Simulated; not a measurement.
input.yaml

```yaml
crystal:
  lattice:
    - [4.1034945258, 0.0, 0.0]
    - [-2.0517472629, 3.5537305036, 0.0]
    - [0.0, 0.0, 6.5466262043]
  atoms:
    - { symbol: Al, position: [0.33333333, 0.66666667, 0.0098045839] }
    - { symbol: Al, position: [0.66666667, 0.33333333, 0.5098045839] }
    - { symbol: As, position: [0.33333333, 0.66666667, 0.3661954161] }
    - { symbol: As, position: [0.66666667, 0.33333333, 0.8661954161] }
basis:
  ecutwfc: 420
kpoints:
  mp_grid: { grid: [9, 9, 4] }
hamiltonian:
  xc: pbe
scf:
  occupations: { method: gaussian, width: 0.02 }
output:
  forces: true
  stress: true
  eigenvalues: true
```

It can be run as
```bash
dft run input.yaml --threads 1 --pin off --backend cpu --events-out ev --progress --plain --runs-dir out  # memory cap (--max-ram) not shown
```

Level of theory: DFT PBE, scalar-relativistic, plane waves, PAW.

From the run's log, abridged (iterations and final results):

```
SCF iter   1: F=—  HF=-10788.973159 eV  |F-HF|=—  |Δ(HF+E_count)|=         —  Δρ=1.41e-3  dr2=3.47e-3  ethr=1.77e-3  ⟨swp⟩=6.2  Hψ=3926  notcnv=0
SCF iter   2: F=—  HF=-10788.972123 eV  |F-HF|=—  |Δ(HF+E_count)|=   1.04e-3  Δρ=7.50e-4  dr2=1.00e-3  ethr=9.63e-6  ⟨swp⟩=2.5  Hψ=1552  notcnv=0
SCF iter   3: F=—  HF=-10788.972150 eV  |F-HF|=—  |Δ(HF+E_count)|=   2.70e-5  Δρ=1.81e-4  dr2=4.25e-5  ethr=2.78e-6  ⟨swp⟩=3.0  Hψ=1584  notcnv=0
SCF iter   4: F=—  HF=-10788.972155 eV  |F-HF|=—  |Δ(HF+E_count)|=   4.11e-6  Δρ=9.39e-5  dr2=1.59e-5  ethr=1.18e-7  ⟨swp⟩=2.0  Hψ=1440  notcnv=0
SCF iter   5: F=—  HF=-10788.972163 eV  |F-HF|=—  |Δ(HF+E_count)|=   8.81e-6  Δρ=3.42e-5  dr2=2.10e-6  ethr=4.43e-8  ⟨swp⟩=2.0  Hψ=1006  notcnv=0
SCF iter   6: F=-10788.972165 eV  HF=-10788.972165 eV  |F-HF|=1.32e-7  |Δ(HF+E_count)|=   1.60e-6  Δρ=6.99e-6  dr2=6.03e-8  ethr=2.78e-10  ⟨swp⟩=3.0  Hψ=3317  notcnv=0
SCF 1 converged in 6 iterations: F = -10788.972165 eV  dr2 = 6.03e-8
SCF converged after 6 iterations
Free energy (F): -10788.972165 eV
Harris-Foulkes:  -10788.972165 eV  (|F-HF|=1.32e-7)
Internal energy: -10788.972165 eV  (E = F + TS)
E sigma→0 (E₀):  -10788.972165 eV
Fermi energy:    6.784944 eV
--- Per-component energies (eV) ---
  E_band       = -550.636700
  E_kinetic    = 251.149363
  E_local      = -4314.479027  (includes V_loc(G=0)·N_el)
  E_nonlocal   = -1320.130896
  E_hartree    = 2296.484629
  E_xc         = -237.047503
  E_vxc        = -215.355153  (∫ρ·V_xc dr)
  E_paw        = -4606.004953  (= ΣΔE_a)
  E_vpaw       = 455.206119  (= ΣTr[D̂ρ^β])
  E_aug_tail   = 0.000013  (compensation charges beyond the density's cutoff)
  E_ewald      = -2858.943791
  E_smearing   =  0.000000  (= −TS)
--- Forces (eV/Å), atoms counted from 1 ---
  atom   1  Al     0.00000000     0.00000000    -1.57095757
  atom   2  Al     0.00000000     0.00000000    -1.57095757
  atom   3  As     0.00000000     0.00000000     1.57096174
  atom   4  As     0.00000000     0.00000000     1.57096174
--- Stress (GPa, compression-positive) ---
       -3.712991       0.000000       0.000000
        0.000000      -3.712991       0.000000
        0.000000       0.000000       7.037653
  P = ⅓ Tr σ = -0.1294 GPa (-1.294 kbar)
--- Band table (eV; the first three rows and the last of 36) ---
  k-point 0: bands = ["-28.5606", "-28.5604", "-28.5492", "-28.5492", "-28.5484", "-28.5484", "-28.5396", "-28.5396", "-28.5394", "-28.5394", "-5.8014", "-4.3348", "0.1658", "4.9451", "4.9451", "5.4498", "6.0457", "6.0457", "7.5240", "7.5972", "9.6914", "9.6914"]
  k-point 1: bands = ["-28.5606", "-28.5604", "-28.5491", "-28.5491", "-28.5485", "-28.5485", "-28.5396", "-28.5396", "-28.5395", "-28.5395", "-5.6458", "-4.6440", "0.7948", "4.1424", "5.0748", "5.0748", "5.8421", "5.8421", "7.7419", "8.5031", "9.8597", "9.8597"]
  k-point 2: bands = ["-28.5605", "-28.5605", "-28.5488", "-28.5488", "-28.5488", "-28.5488", "-28.5395", "-28.5395", "-28.5395", "-28.5395", "-5.2120", "-5.2120", "2.2926", "2.2926", "5.4235", "5.4235", "5.4235", "5.4235", "8.3161", "8.3161", "10.3633", "10.3633"]
  k-point 35: bands = ["-28.5599", "-28.5599", "-28.5489", "-28.5489", "-28.5488", "-28.5488", "-28.5391", "-28.5391", "-28.5390", "-28.5390", "-4.1591", "-4.1591", "0.7334", "0.7334", "2.7955", "2.7955", "4.5653", "4.5653", "8.6034", "8.6034", "10.4935", "10.4935"]
```

The calculation finished and met its thresholds.

Timing: the PBE single point behind this (4 atoms in its input) needed 10 s of wall time on one thread (processor not recorded). The program was a development build.
